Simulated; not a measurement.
Runs of the program on EuMg2Sb2. It takes space group P-3m1 (No. 164, trigonal). Conventional cell: a = 4.695 Å, b = 4.695 Å, c = 7.724 Å, α = 90.00°, β = 90.00°, γ = 120.00°. Around Eu (site symmetry -3m) lie 6 Sb at 3.34 Å. Sb (site symmetry 3m) has 4 Mg at 2.86 to 2.92 Å as nearest neighbours. Around Mg (site symmetry 3m) lie 4 Sb at 2.86 to 2.92 Å.

```tsv
task	level	spin	cell	k mesh	gap on the mesh (eV)	pressure (GPa)	moment (μB)	largest force (eV/Å)
single point	PBEsol	collinear, ferromagnetic start	as given	7 × 7 × 4	none	-1.3	7.00	0.19
relaxation of the atoms	PBE	collinear, ferromagnetic start	atoms relaxed from: strained by +4 %	5 × 5 × 3	-	-1.0	7.00	-
single point	PBEsol	collinear, random start	as given	7 × 7 × 4	none	-1.3	7.00	0.19
single point	PBEsol	off	as given	7 × 7 × 4	none	(a)	-	0.39
relaxation of the atoms	PBE	collinear, ferromagnetic start	atoms relaxed from: strained by +2 %	5 × 5 × 3	-	-0.4	7.00	0.01
```

Alike in all rows: potentials or basis built-in PAW; cutoff (eV) 420; smearing fermi-dirac 0.05 eV.

Q: Estimate the missing entries.

A: (a) -2.6.

Caveats: without U or exact exchange the f levels are misplaced, which can close gaps and shift moments and volumes; spin-orbit coupling is left out, which moves the levels of the heavy elements (some runs); a cell with one magnetic atom can't hold antiferromagnetic order, which such compounds often take (some runs); the PAW data sets come from PBE, with cores solved anew for the run's functional, which leaves a small shift of forces and pressure (some runs); the thresholds are loose for stress (some runs).

A k mesh can miss the band edges, and the runs leave out spin-orbit coupling on Eu, Sb.

A gap of «none» marks a metal or a gap under the smearing width.

Wall time of the runs with 5 atoms in the input: PBEsol single point (3 runs), 7.8 to 25 s each; PBE relaxation (2 runs), 22 to 29 s each. They ran on 2 threads of Arm Neoverse V1. Launch command: `dft run input.yaml --threads 2 --pin off --max-ram 5632MiB --backend cpu --events-out ev --progress --plain --runs-dir out`. The times give a sense of scale, and aren't a controlled comparison. The hosts were shared, and the program was a development build.
